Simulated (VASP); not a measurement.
Here is a VASP 6.6.1 calculation.

Contents of INCAR:

```
SYSTEM = TaP
  PREC = Accurate
  ENCUT = 600
  EDIFF = 1E-6
  ISMEAR = -1
  SIGMA = 0.05
  LREAL = .FALSE.
  LASPH = .TRUE.
  NELM = 80
  ALGO = Normal
  ISIF = 3
  LWAVE = .FALSE.
  LCHARG = .FALSE.
  GGA = MK
  LUSE_VDW = .TRUE.
  AGGAC = 0.0
  PARAM1 = 0.1234
  PARAM2 = 0.711357
  ZAB_VDW = -1.8867
  IBRION = 2
  NSW = 40
  EDIFFG = -0.02
```

KPOINTS

```
regular mesh
0
G
  11 11 11
  0 0 0
```

File POSCAR:

```
TaP
1.0
   -1.6624996000      1.6624996000      5.7006965200
    1.6624996000     -1.6624996000      5.7006965200
    1.6624996000      1.6624996000     -5.7006965200
Ta P
2 2
Direct
    0.7495844200      0.7495844200      0.0000000000
    0.4995844200      0.9995844200      0.5000000000
    0.1664175700      0.1664175700      0.0000000000
    0.9164175700      0.4164175700      0.5000000000
```

Potentials or basis: VASP PAW PBE potentials, release 64 (Ta_pv, P).

Command:

```bash
$ cat potpaw_PBE.64/Ta_pv/POTCAR potpaw_PBE.64/P/POTCAR > POTCAR
$ mpirun -np 1 vasp_std > vasp.out
```

Task: What does it give for the relaxed volume?

Result: 15.76 Å³/atom.

Task: What does it give for the space group after relaxing (to 0.05 Å)?

Result: I4_1md (No. 109).

Task: What does it give for the relaxed cell?

Result: a = 6.150 Å, b = 6.150 Å, c = 6.150 Å, α = 148.57°, β = 148.57°, γ = 45.04°.

Task: Estimate the band gap on the k mesh.

Result: None (metal or under the smearing width).

Final structure:
```
Ta P
1.0
    -1.66562    1.66562    5.68154
     1.66562   -1.66562    5.68154
     1.66562    1.66562   -5.68154
Ta P
2 2
Direct
  0.74947 0.74947 0.00000
  0.49947 0.99947 0.50000
  0.16654 0.16654 0.00000
  0.91654 0.41654 0.50000
```

Caveat: the PAW data sets were made with another functional, which shifts forces and pressure a little. Spin-orbit coupling is left out, which matters for the levels of Ta.

The rev-vdW-DF2 cell relaxation behind this (4 atoms in its input) took 31 min on one MPI rank of AMD EPYC 7R13 (Zen 3). The host was shared, so the time is rough.
